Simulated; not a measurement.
Crystal: LuNiC2.

```
Lu Ni C
1.0
     3.44770    0.00000    0.00000
     0.00000    2.22836    2.95700
     0.00000   -2.22836    2.95700
Lu Ni C
1 1 2
Direct
  0.00000 0.99823 0.99823
  0.50000 0.38891 0.38891
  0.50000 0.54479 0.85307
  0.50000 0.85307 0.54479
```

The cell is a database's computed one.

Base run:

- Program: an electronic-structure code
- Functional: BLYP
- Potentials or basis: built-in PAW
- Cutoff: 420 eV
- Density cutoff: 1680 eV
- k mesh: 6 × 6 × 6
- Occupations: fermi-dirac, width 0.05 eV
- Spin: collinear spin, ferromagnetic start
- Starting moments: [0.0, 1.0, 0.0, 0.0] μB

Its results: band gap on the k mesh none (metal or under the smearing width); pressure 11.0 GPa; net moment 0.00 μB per cell; largest force 0.284 eV/Å.

Problem. The run is repeated on the same cell with these changes: functional from BLYP to LDA. What comes out?

Solution. Band gap on the k mesh none (metal or under the smearing width); pressure -8.1 GPa; net moment 0.00 μB per cell; largest force 0.115 eV/Å.

LDA binds more tightly than BLYP, so the same cell stands under less pressure.

Caveats: spin-orbit coupling is left out, which moves the levels of the heavy elements; the PAW data sets come from PBE, with cores solved anew for the run's functional, which leaves a small shift of forces and pressure; the potentials were made for another functional, which shifts forces and pressure (some runs).

Not every run made on this cell is shown here.

Wall times with 4 atoms in the input: BLYP band structure, 31 s; LDA band structure, 39 s. They ran on 2 threads of Arm Neoverse V2. Launch command: `dft run input.yaml --threads 2 --pin off --max-ram 5632MiB --backend cpu --events-out ev --progress --plain --runs-dir out`. Each time covers all that its run computed. The hosts were shared with other jobs. The program was a development build.
